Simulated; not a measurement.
# GaFeO3: a closer look at a trial structure, part 2 of 3

Aim: for this structure of GaFeO3, see whether it has a gap, which orbitals make up the states near it and how charge is shared, tighten the relaxation and compute its phonons.

DFT PBE, scalar-relativistic, plane waves, PAW. Earlier steps stand in the parts before.

## 3. Relaxing to 0.001 eV/Å, on the response runs' mesh and smearing

Contents of input.yaml:

```yaml
crystal:
  lattice:
    - [2.5342041562, 1.4631234518, 4.5635549755]
    - [-2.5342041562, 1.4631234518, 4.5635549755]
    - [0.0, -2.9262469035, 4.5635549755]
  atoms:
    - { symbol: Ga, position: [0.1452560379, 0.1452560379, 0.1452560379] }
    - { symbol: Ga, position: [0.6452560388, 0.6452560388, 0.6452560388] }
    - { symbol: Fe, position: [0.3564750379, 0.3564750379, 0.3564750379], spin: -3.85 }
    - { symbol: Fe, position: [0.8564750471, 0.8564750471, 0.8564750471], spin: 3.85 }
    - { symbol: O, position: [0.9446015693, 0.251109961, 0.5525573932] }
    - { symbol: O, position: [0.251109961, 0.5525573932, 0.9446015693] }
    - { symbol: O, position: [0.4446015624, 0.052557429, 0.7511099237] }
    - { symbol: O, position: [0.7511099237, 0.4446015624, 0.052557429] }
    - { symbol: O, position: [0.052557429, 0.7511099237, 0.4446015624] }
    - { symbol: O, position: [0.5525573932, 0.9446015693, 0.251109961] }
basis:
  ecutwfc: 420
kpoints:
  mp_grid: { grid: [6, 6, 6] }
hamiltonian:
  xc: pbe
scf:
  occupations: { method: gaussian, width: 0.02 }
output:
  forces: true
  stress: true
  eigenvalues: true
  populations: true
  write_density: true
  write_potential: true
  elf: true
  volumetric_format: npy
magnetization:
  spin_polarized: true
relax:
  adjacent_minimum: "off"
  f_tol: 0.001
  max_steps: 60
  cell: { stress_tol: 0.01 }
```

Started as:

```console
$ dft run input.yaml --threads 4 --pin off --max-ram 8192MiB --backend cpu --events-out ev --progress --plain --runs-dir out
```

The log of the run:

```text
Warning: RAYON_NUM_THREADS=4 ignored (pool sized by the plan → 4); use --threads N
Engine: dft, x86_64-unknown-linux-gnu
Pseudopotentials: kind: paw
Pseudopotential: Ga, paw, valence charge 13, recommended cutoff 420 eV (normal), Ga.paw
Pseudopotential: Fe, paw, valence charge 16, recommended cutoff 420 eV (normal), Fe.paw
Pseudopotential: O, paw, valence charge 6, recommended cutoff 420 eV (normal), O.paw
Functional definition: PBE
  parameter kappa = 0.804
  parameter beta = 0.06672455060314922
  exchange = pbe_x(kappa = kappa, mu = beta*pi^2/3)
  correlation = pbe_c(beta = beta)
Crystal: 10 atoms, lattice volume = 101.526 Å³
Basis set: ecut = 420 eV, 1947 PW (Γ), exchange–correlation on 80×80×80 points (8 copies of the dense FFT grid, shifted against one another)
Bands: 62, of which v1, the nominal top of the filled ones, is band 47 counted from 1 (46 counted from 0)
Symmetry: 3 space group operations
Space group: R3 (ITA 146), of the structure as read, at distance tolerance 4.7e-5 Å
Magnetic group: BNS 161.71 (UNI 1301), of the structure as read, at distance tolerance 4.7e-5 Å
k-points: 40 of 216 (time reversal used)
Non-local potential: Ga, projectors of the file, l = 0: 2, l = 1: 2, l = 2: 3, l = 3: 1
Non-local potential: Fe, projectors of the file, l = 0: 3, l = 1: 2, l = 2: 3, l = 3: 1
Non-local potential: O, projectors of the file, l = 0: 2, l = 1: 2, l = 2: 1
PAW form: soft (Blöchl's): semilocal exchange-correlation on the pseudo side does not see the compensation charge
PAW one-centre angular grid: Ga, 590 points (default); XC on 64 Gauss nodes
PAW one-centre angular grid: Fe, 590 points (default); XC on 64 Gauss nodes
PAW one-centre angular grid: O, 110 points (default); XC on 64 Gauss nodes
Initial density: superposition of atomic densities (chi_scale 0.1, normalization cell, long waves kept (reshape's long-wave potential 0.01 eV rms))
Starting moments: Σ|m| = 7.7 μB on 2 of 10 sites
Starting magnetic order: altermagnet, g-wave, bulk spin-momentum locking; spin-degenerate planes through Γ normal to [0 1 -1], [1 -1 0], [1 0 -1] of the run's lattice
Initial wavefunctions: pseudopotential atomic-orbital guess
Functional: x = pbe(κ = 0.804, μ = 0.2195149727645171), c = pbe(β = 0.06672455060314922)
SCF iter   1: F=—  HF=-19932.588802 eV  |F-HF|=—  |Δ(HF+E_count)|=         —  Δρ=5.85e-2 (↑5.85e-2 ↓5.85e-2)  dr2=7.58e0  dr2_m=5.71e-1  M=0.000 μB ∫|m|=7.779 μB  β_m=0.30  ethr=3.10e-3  ⟨swp⟩=5.1  Hψ=16138  notcnv=0  defer=130
Mixer restart at iter 1: flushing history
preconditioner: auto → Resta (q_TF=auto, 2.693 Å⁻¹)  ε∞=5.6  [insulator: Δε(μ)=0.472 eV  Ē_g=15.199 eV  σ=0.020 eV  W_gap=1.00  n_scr=26 (ndim 8)  ℏωp=32.5 eV  f_vac=0.000  D(μ)=0.00/eV (n_scr^D=0)  ε∞_Penn≈5.6]
spin=Collinear: Resta preconditioning applied to the charge; magnetization (m = ρ↑ − ρ↓) channel mixes plain (no charge-response kernel on spin).
SCF iter   2: F=—  HF=-19931.999620 eV  |F-HF|=—  |Δ(HF+E_count)|=   5.89e-1  Δρ=3.50e-2 (↑3.50e-2 ↓3.50e-2)  dr2=2.10e0  dr2_m=3.48e-1  M=0.000 μB ∫|m|=7.963 μB  β_m=0.44  ethr=3.10e-3  ⟨swp⟩=3.0  Hψ=9932  notcnv=0  defer=782
SCF iter   3: F=—  HF=-19931.715245 eV  |F-HF|=—  |Δ(HF+E_count)|=   2.84e-1  Δρ=1.50e-2 (↑1.50e-2 ↓1.50e-2)  dr2=4.01e-1  dr2_m=6.07e-2  M=0.000 μB ∫|m|=8.043 μB  β_m=0.55  ethr=2.23e-3  ⟨swp⟩=3.0  Hψ=9078  notcnv=0  defer=774
SCF iter   4: F=—  HF=-19931.692323 eV  |F-HF|=—  |Δ(HF+E_count)|=   2.29e-2  Δρ=4.22e-3 (↑4.22e-3 ↓4.22e-3)  dr2=4.03e-2  dr2_m=4.23e-3  M=0.000 μB ∫|m|=8.153 μB  β_m=0.65  ethr=4.27e-4  ⟨swp⟩=3.2  Hψ=9785  notcnv=0  defer=744
SCF iter   5: F=—  HF=-19931.712972 eV  |F-HF|=—  |Δ(HF+E_count)|=         —  Δρ=2.99e-3 (↑2.99e-3 ↓2.99e-3)  dr2=1.55e-2  dr2_m=3.94e-3  M=0.000 μB ∫|m|=8.222 μB  β_m=0.65  ethr=4.29e-5  ⟨swp⟩=2.1  Hψ=7972  notcnv=0  defer=744
Mixer restart at iter 5: flushing history
SCF iter   6: F=—  HF=-19931.716472 eV  |F-HF|=—  |Δ(HF+E_count)|=   3.50e-3  Δρ=1.19e-3 (↑1.19e-3 ↓1.19e-3)  dr2=2.74e-3  dr2_m=3.09e-4  M=0.000 μB ∫|m|=8.208 μB  β_m=0.69  ethr=1.65e-5  ⟨swp⟩=2.1  Hψ=9025  notcnv=0  defer=744
SCF iter   7: F=—  HF=-19931.716729 eV  |F-HF|=—  |Δ(HF+E_count)|=   2.57e-4  Δρ=1.01e-3 (↑1.01e-3 ↓1.01e-3)  dr2=2.81e-3  dr2_m=2.83e-4  M=0.000 μB ∫|m|=8.224 μB  β_m=0.65  ethr=2.92e-6  ⟨swp⟩=2.1  Hψ=9027  notcnv=0  defer=744
SCF iter   8: F=—  HF=-19931.716819 eV  |F-HF|=—  |Δ(HF+E_count)|=   9.04e-5  Δρ=2.96e-4 (↑2.96e-4 ↓2.95e-4)  dr2=2.35e-4  dr2_m=2.47e-5  M=0.000 μB ∫|m|=8.214 μB  β_m=0.82  ethr=2.92e-6  ⟨swp⟩=2.0  Hψ=7080  notcnv=0  defer=744
SCF iter   9: F=—  HF=-19931.716938 eV  |F-HF|=—  |Δ(HF+E_count)|=   1.19e-4  Δρ=9.40e-5 (↑9.40e-5 ↓9.38e-5)  dr2=4.30e-5  dr2_m=2.70e-8  M=0.000 μB ∫|m|=8.215 μB  β_m=0.73  ethr=2.50e-7  ⟨swp⟩=2.0  Hψ=7600  notcnv=0  defer=744
SCF iter  10: F=—  HF=-19931.716936 eV  |F-HF|=—  |Δ(HF+E_count)|=   2.34e-6  Δρ=5.67e-5 (↑5.20e-5 ↓5.67e-5)  dr2=7.77e-6  dr2_m=7.66e-7  M=0.000 μB ∫|m|=8.215 μB  β_m=0.76  ethr=4.58e-8  ⟨swp⟩=2.0  Hψ=7823  notcnv=0  defer=744
SCF iter  11: F=—  HF=-19931.716941 eV  |F-HF|=—  |Δ(HF+E_count)|=   5.66e-6  Δρ=2.83e-5 (↑2.83e-5 ↓2.69e-5)  dr2=1.84e-6  dr2_m=5.66e-8  M=0.000 μB ∫|m|=8.215 μB  β_m=0.75  ethr=8.27e-9  ⟨swp⟩=2.0  Hψ=7580  notcnv=0  defer=744
SCF iter  12: F=—  HF=-19931.716942 eV  |F-HF|=—  |Δ(HF+E_count)|=   2.58e-7  Δρ=8.93e-6 (↑8.93e-6 ↓7.66e-6)  dr2=2.33e-7  dr2_m=3.77e-9  M=0.000 μB ∫|m|=8.215 μB  β_m=0.80  ethr=1.96e-9  ⟨swp⟩=2.0  Hψ=8672  notcnv=0  defer=744
SCF iter  13: F=—  HF=-19931.716942 eV  |F-HF|=—  |Δ(HF+E_count)|=   9.45e-8  Δρ=9.30e-6 (↑7.51e-6 ↓9.30e-6)  dr2=2.22e-7  dr2_m=3.47e-9  M=0.000 μB ∫|m|=8.215 μB  β_m=0.64  ethr=2.48e-10  ⟨swp⟩=2.0  Hψ=8680  notcnv=0  defer=744
SCF iter  14: F=—  HF=-19931.716942 eV  |F-HF|=—  |Δ(HF+E_count)|=   5.49e-9  Δρ=3.91e-6 (↑2.11e-6 ↓3.91e-6)  dr2=2.44e-8  dr2_m=2.85e-9  M=0.000 μB ∫|m|=8.215 μB  β_m=0.82  ethr=2.36e-10  ⟨swp⟩=2.0  Hψ=7091  notcnv=0  defer=744
SCF iter  15: F=-19931.716942 eV  HF=-19931.716942 eV  |F-HF|=8.19e-10  |Δ(HF+E_count)|=   1.50e-8  Δρ=8.19e-7 (↑5.98e-7 ↓8.19e-7)  dr2=2.21e-9  dr2_m=3.80e-11  M=0.000 μB ∫|m|=8.215 μB  ethr=2.59e-11  ⟨swp⟩=11.6  Hψ=34508  notcnv=0
SCF 1 converged in 15 iterations: F = -19931.716942 eV  dr2 = 2.21e-9
relax step   1: F+E_penalty+E_count = -19931.71694169 eV  Δ(F+E_penalty+E_count) = +0.000e0 eV  max|allowed force component| = 4.793e-3 eV/Å  Δτ_max = 0.0000 Å  P = -0.012 GPa  Ω = 101.526 Å³  (15 SCF iters, dr2 threshold 1.00e-7 eV, accepted)
[... from here on, the SCF cycles and remarks between the steps are left out ...]
relax step   2: F+E_penalty+E_count = -19931.71695754 eV  Δ(F+E_penalty+E_count) = -1.585e-5 eV  max|allowed force component| = 4.275e-3 eV/Å  Δτ_max = 0.0001 Å  P = -0.005 GPa  Ω = 101.523 Å³  energy of the carried Pulay correction = +1.374e-5 eV  (4 SCF iters, dr2 threshold 1.44e-9 eV, accepted)
relax step   3: F+E_penalty+E_count = -19931.71697805 eV  Δ(F+E_penalty+E_count) = -2.050e-5 eV  max|allowed force component| = 2.045e-3 eV/Å  Δτ_max = 0.0002 Å  P = +0.002 GPa  Ω = 101.519 Å³  energy of the carried Pulay correction = +3.200e-5 eV  (5 SCF iters, dr2 threshold 1.14e-9 eV, accepted)
relax step   4: F+E_penalty+E_count = -19931.71697568 eV  Δ(F+E_penalty+E_count) = +2.366e-6 eV  max|allowed force component| = 2.881e-3 eV/Å  Δτ_max = 0.0003 Å  P = +0.001 GPa  Ω = 101.520 Å³  energy of the carried Pulay correction = +3.006e-5 eV  (6 SCF iters, dr2 threshold 2.61e-10 eV, rejected (line search))
relax step   5: F+E_penalty+E_count = -19931.71696725 eV  Δ(F+E_penalty+E_count) = +1.079e-5 eV  max|allowed force component| = 5.878e-4 eV/Å  Δτ_max = 0.0002 Å  P = -0.003 GPa  Ω = 101.522 Å³  energy of the carried Pulay correction = +2.057e-5 eV  (9 SCF iters, accepted)
relax step   6: F+E_penalty+E_count = -19931.71695322 eV  Δ(F+E_penalty+E_count) = +1.404e-5 eV  max|allowed force component| = 5.884e-4 eV/Å  Δτ_max = 0.0000 Å  P = -0.003 GPa  Ω = 101.522 Å³  stress off target by 2.36e-2 GPa  SCF on the basis re-selected at this cell (its energy is not comparable with the rows above)  (6 SCF iters)
relax step   7: F+E_penalty+E_count = -19931.71696622 eV  Δ(F+E_penalty+E_count) = -1.301e-5 eV  max|allowed force component| = 2.323e-4 eV/Å  Δτ_max = 0.0001 Å  P = -0.000 GPa  Ω = 101.519 Å³  energy of the carried Pulay correction = +1.201e-5 eV  (4 SCF iters, dr2 threshold 1.39e-9 eV, accepted)
relax step   8: F+E_penalty+E_count = -19931.71689604 eV  Δ(F+E_penalty+E_count) = +7.018e-5 eV  max|allowed force component| = 2.365e-4 eV/Å  Δτ_max = 0.0000 Å  P = -0.000 GPa  Ω = 101.519 Å³  stress off target by 9.45e-4 GPa  SCF on the basis re-selected at this cell (its energy is not comparable with the rows above)  (8 SCF iters)
basis re-selected at this cell: Δ(F+E_penalty+E_count) = +7.018e-5 eV, ΔP = +0.000 GPa vs the last step (what re-selecting the basis moved, of the pressure what is left beyond the Pulay correction that the steps carried, after the strain that the cell walked since its last selection, with what the two solves' SCF thresholds leave and, on support functions, any second-order correction that the steps lacked; it is no measure of the basis error at this ecutwfc). This SCF's stress stands 9.45e-4 GPa from its target on what of the cell is left free (relax.cell.stress_tol is 1.00e-2 GPa) and its largest allowed force component is 2.36e-4 eV/Å (relax.f_tol is 1.00e-3 eV/Å): within both
SCF converged after 8 iterations
Magnetization: 0.0000 μB (47.0000 up, 47.0000 down)
Absolute magnetization: 8.2194 μB (∫|ρ↑−ρ↓|, with the PAW one-centre terms)
Spin contamination: 4.3443 ħ² per cell (⟨S²⟩ above its minimum at these occupations)
Per-site moments (μB) at R_I (Å): [(-0.004830826069616118, 0.8082491934446957), (0.004830855167963588, 0.808249700892844), (-3.4978652031558166, 0.8057879605948512), (3.497864829762573, 0.8057878635182087), (0.059918395287900515, 0.8057878635182087), (0.05991839528789984, 0.8057878635182091), (-0.05991833420002273, 0.8057879605948512), (-0.05991833420002272, 0.8057879605948512), (-0.0599183342000227, 0.8057879605948514), (0.05991839528790034, 0.8057878635182094)]
Free energy (F): -19931.716896 eV
Harris-Foulkes:  -19931.716896 eV  (|F-HF|=7.28e-12)
Internal energy: -19931.716896 eV  (E = F + TS)
E sigma→0 (E₀):  -19931.716896 eV
Fermi energy:    10.830814 eV
--- Per-component energies (eV) ---
  E_band       = -686.052530
  E_kinetic    = 1955.884893
  E_local      = -10477.932629  (includes V_loc(G=0)·N_el)
  E_nonlocal   = 1606.673685
  E_hartree    = 4433.936950
  E_xc         = -805.440827
  E_vxc        = -970.753834  (∫ρ·V_xc dr)
  E_paw        = -7680.425002  (= ΣΔE_a)
  E_vpaw       = -1667.815033  (= ΣTr[D̂ρ^β])
  E_aug_tail   = 0.016456  (compensation charges beyond the density's cutoff)
  E_ewald      = -8964.430421
  E_smearing   = -0.000000  (= −TS)
  E_closure    = -0.000000  (closes the sum)
  Σ components = -19931.716896   (vs F -19931.716896, Δ=0.00e0)
--- Forces (eV/Å), atoms counted from 1 ---
  atom   1  Ga     0.00000000     0.00000000     0.00000985
  atom   2  Ga    -0.00000000    -0.00000000    -0.00000196
  atom   3  Fe     0.00000000     0.00000000     0.00015470
  atom   4  Fe     0.00000000     0.00000000     0.00016427
  atom   5  O      0.00021922    -0.00004273    -0.00004214
  atom   6  O     -0.00014661    -0.00016849    -0.00004214
  atom   7  O      0.00008513     0.00022390    -0.00006683
  atom   8  O     -0.00023647    -0.00003822    -0.00006683
  atom   9  O      0.00015133    -0.00018568    -0.00006683
  atom  10  O     -0.00007261     0.00021121    -0.00004214
  max |Σ_I F_I| component: 5.84e-8 eV/Å
--- Stress (GPa, compression-positive) ---
        0.000075      -0.000000      -0.000000
        0.000000       0.000075      -0.000000
       -0.000000      -0.000000      -0.000945
  P = ⅓ Tr σ = -0.0003 GPa (-0.003 kbar)
--- Band table (eV; the first three rows and the last of 80) ---
  k-point 0 ↑: bands = ["-79.7513", "-75.2879", "-45.7579", "-45.7444", "-45.7444", "-41.3992", "-41.3931", "-41.3931", "-9.2561", "-7.5992", "-7.5992", "-7.5444", "-7.4456", "-7.4456", "-3.6381", "-3.6381", "-3.4748", "-3.4748", "-3.4687", "-3.4442", "-3.4201", "-3.4201", "-2.8770", "-2.8770", "2.0332", "4.0390", "4.0390", "4.6033", "5.0197", "5.0197", "5.1775", "5.7898", "5.7898", "6.0766", "6.1048", "7.2702", "7.2702", "7.3274", "7.6247", "7.6247", "8.5438", "8.5438", "8.8725", "8.8725", "8.9295", "10.0324", "10.0324", "11.3244", "11.6563", "11.6563", "12.6113", "13.0528", "13.0528", "16.6253", "18.1496", "18.8398", "19.5248", "19.5248", "20.7927", "21.2914", "21.7116", "21.7116"]
[... 3 lines left out ...]
--- Relaxed structure (6 steps of the walk, 5 accepted, 2 SCFs on fresh bases) ---
  F+E_penalty+E_count = -19931.71689604 eV   max|allowed force component| = 2.365e-4 eV/Å   (the final SCF, on the basis selected at the relaxed cell)
  cell:  # Å, volume = 101.5190 Å³
    - [2.5342030240184057, 1.4631227981148556, 4.563244161123103]
    - [-2.5342030240184057, 1.4631227981148556, 4.563244161123103]
    - [-7.061123383589814e-21, -2.9262455961797147, 4.563244161139133]
  atoms:
    - { symbol: Ga, position: [0.14529327119007066, 0.14529327119007066, 0.14529327119007066] }
    - { symbol: Ga, position: [0.6452932699146521, 0.6452932699146521, 0.6452932699146522] }
    - { symbol: Fe, position: [0.3564812290033217, 0.3564812290033217, 0.3564812290033217] }
    - { symbol: Fe, position: [0.856481155053271, 0.856481155053271, 0.8564811550532708] }
    - { symbol: O, position: [0.9445929139948318, 0.2511348385009412, 0.5524976401624275] }
    - { symbol: O, position: [0.25113483850094126, 0.5524976401624275, 0.9445929139948319] }
    - { symbol: O, position: [0.4445928436209577, 0.052497787005879315, 0.7511350518536467] }
    - { symbol: O, position: [0.7511350518536468, 0.44459284362095775, 0.05249778700587937] }
    - { symbol: O, position: [0.05249778700587926, 0.7511350518536468, 0.4445928436209578] }
    - { symbol: O, position: [0.5524976401624275, 0.9445929139948318, 0.25113483850094137] }
--- Löwdin populations: 10 sites ---
  site symbol       q [e]    m [muB]
     0     Ga     12.1240    -0.0066
     1     Ga     12.1240     0.0066
     2     Fe     14.5054    -3.7050
     3     Fe     14.5054     3.7050
     4      O      6.7275     0.0880
     5      O      6.7275     0.0880
     6      O      6.7275    -0.0880
     7      O      6.7275    -0.0880
     8      O      6.7275    -0.0880
     9      O      6.7275     0.0880
  spilling = 0.004003 (of n_electrons = 94.000000)
```

It took 4.1 min on 4 threads of Intel Xeon at 2.50GHz (Skylake/Cascade Lake), shared host; peak memory 0.8 GiB.

Step by step:

| step | energy from step 1 (eV/cell) | largest force component (eV/Å) | pressure (GPa) | volume (Å³) |
| --- | --- | --- | --- | --- |
| 1 | 0.0000 | 0.0048 | -0.01 | 101.53 |
| 2 | 0.0000 | 0.0043 | 0.00 | 101.52 |
| 3 | 0.0000 | 0.0020 | 0.00 | 101.52 |
| 4 | 0.0000 | 0.0029 | 0.00 | 101.52 |
| 5 | 0.0000 | 0.0006 | 0.00 | 101.52 |
| 6 | 0.0000 | 0.0006 | 0.00 | 101.52 |
| 7 | 0.0000 | 0.0002 | 0.00 | 101.52 |
| 8 | 0.0000 | 0.0002 | 0.00 | 101.52 |

Step 1 is the start. Steps 6, 8 each repeat the geometry before them on a plane-wave basis chosen anew, so the energy can jump there without any move. Step 4 was tried and not accepted.

Lengths and angles in the start's conventional setting:

|  | before | after | change |
| --- | --- | --- | --- |
| a (Å) | 5.068 | 5.068 | 0.0 % |
| b (Å) | 5.068 | 5.068 | 0.0 % |
| c (Å) | 13.691 | 13.690 | 0.0 % |
| volume (Å³/atom) | 10.15 | 10.15 | 0.0 % |
| shortest distance (Å) | 1.953 | 1.953 | 0.0 % |
| space group (0.01 Å) | R3c | R3c | same |

Site by site:

| atom | moment in the atom's sphere (μB) | Löwdin electrons |
| --- | --- | --- |
| Ga1 | 0.00 | 12.12 |
| Ga2 | 0.00 | 12.12 |
| Fe3 | -3.50 | 14.51 |
| Fe4 | 3.50 | 14.51 |
| O5 | 0.06 | 6.73 |
| O6 | 0.06 | 6.73 |
| O7 | -0.06 | 6.73 |
| O8 | -0.06 | 6.73 |
| O9 | -0.06 | 6.73 |
| O10 | 0.06 | 6.73 |

The Löwdin counts miss 0.38 of the 94 electrons, which the atomic orbitals do not span, so they are no charges.

The maps below are laid out on this run's own conventional cell (a, b, c = 5.068, 5.068, 13.690 Å).

Density in a lattice plane of the grid's cell (edges 5.07 and 13.69 Å, at 0.000 of the third edge), which holds Ga and Fe and O.

Ten even steps from '0' (0.03 e/Å³) to '9' (46.20 e/Å³):
```
00000000
00000100
90000000
00000000
00110000
00000000
60000000
00000100
00000000
00000000
00000000
00010000
90000000
00000000
00000110
00000000
60000000
00010000
00000000
00000000
```
Columns run along the first of these edges and rows up along the second, over one cell in 8 and 20 even steps from the bottom left corner. Atoms in the plane (fractional): Ga at (0.00, 0.85), Ga at (1.00, 0.35), Fe at (0.00, 0.64), Fe at (0.00, 0.14), O at (0.36, 0.08), O at (0.30, 0.75), O at (0.66, 0.58), O at (0.70, 0.25).

ELF in the same plane.

Values, 12 rows by 6 columns:
```
0.18 0.11 0.03 0.75 0.41 0.55
0.06 0.17 0.29 0.08 0.25 0.15
0.09 0.77 0.43 0.51 0.03 0.07
0.75 0.17 0.25 0.08 0.29 0.15
0.24 0.08 0.03 0.75 0.41 0.44
0.01 0.04 0.28 0.09 0.24 0.04
0.18 0.55 0.41 0.75 0.03 0.11
0.06 0.15 0.25 0.08 0.29 0.17
0.09 0.07 0.03 0.51 0.43 0.77
0.75 0.15 0.29 0.08 0.25 0.17
0.24 0.44 0.41 0.75 0.03 0.08
0.01 0.04 0.24 0.09 0.28 0.04
```
Columns run along the first of these edges and rows up along the second, over one cell in 6 and 12 even steps from the bottom left corner. Atoms in the plane (fractional): Ga at (0.00, 0.85), Ga at (1.00, 0.35), Fe at (0.00, 0.64), Fe at (0.00, 0.14), O at (0.36, 0.08), O at (0.30, 0.75), O at (0.66, 0.58), O at (0.70, 0.25).

Both are smooth fields of the valence electrons: close to the nuclei they are not physical.

Spin density (up less down) in a lattice plane of the grid's cell (edges 5.07 and 13.69 Å, at 0.000 of the third edge), which holds Ga and Fe and O.

Values in e/Å³, 12 rows by 6 columns:
```
 0.00  0.00  0.00  0.00 -0.14 -0.01
 0.00  0.00  0.00  0.00  0.00  0.00
 0.00  0.00  0.12  0.00  0.00  0.00
-5.06 -0.16  0.00  0.00  0.00 -0.18
-0.33 -0.04  0.00 -0.01 -0.13 -0.01
 0.00  0.00  0.00  0.00  0.00  0.00
 0.00  0.01  0.14  0.00  0.00  0.00
 0.00  0.00  0.00  0.00  0.00  0.00
 0.00  0.00  0.00  0.00 -0.12  0.00
 5.06  0.18  0.00  0.00  0.00  0.16
 0.33  0.01  0.13  0.01  0.00  0.04
 0.00  0.00  0.00  0.00  0.00  0.00
```
Columns run along the first of these edges and rows up along the second, over one cell in 6 and 12 even steps from the bottom left corner. Atoms in the plane (fractional): Ga at (0.00, 0.85), Ga at (1.00, 0.35), Fe at (0.00, 0.64), Fe at (0.00, 0.14), O at (0.36, 0.08), O at (0.30, 0.75), O at (0.66, 0.58), O at (0.70, 0.25).

Maxima of ELF outside the ion cores: 0.84 in the shell around O, 0.6 Å from O.

(Part 2 of 3 ends here.)
